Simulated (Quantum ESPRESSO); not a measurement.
The system is Ra.

```
Ra
1.0
    -2.57400    2.57400    2.57400
     2.57400   -2.57400    2.57400
     2.57400    2.57400   -2.57400
Ra
1
Direct
  0.00000 0.00000 0.00000
```

- Program: Quantum ESPRESSO 7.5
- Task: single point
- Functional: PBE
- Potentials or basis: SSSP 1.3 efficiency PBE
- Cutoff: 1075 eV
- Density cutoff: 8599 eV
- k mesh: 7 × 7 × 7
- Occupations: fermi-dirac, width 0.05 eV
- Spin: no spin polarisation

On this cell: pressure -0.2 GPa; band gap on the k mesh none (metal or under the smearing width).

The same run follows on a disturbed copy (cell strained at random at fixed volume):

```
Ra
1.0
    -2.52401    2.47124    2.60394
     2.57236   -2.45594    2.63699
     2.61616    2.54809   -2.58864
Ra
1
Direct
  0.00640 0.01041 0.02035
```

What changes?

The energy (extrapolated to zero smearing) moves by +4.1 meV/atom; pressure -0.2 GPa; band gap on the k mesh none (metal or under the smearing width).

Stress tensor (GPa, compression positive):
```
-0.21 -0.39 -0.23
-0.39 -0.15 -0.05
-0.23 -0.05 -0.19
```

Caveats: spin-orbit coupling is left out, which moves the levels of the heavy elements.

Of two timed runs behind this (PBE single point), the shorter needed 69 s of wall time and the longer 6.1 min, on one thread of Intel Xeon Platinum 8488C (Sapphire Rapids). Launch command: `OMP_NUM_THREADS=1 pw.x -in pw.in > pw.out`. The hosts were shared with other jobs.
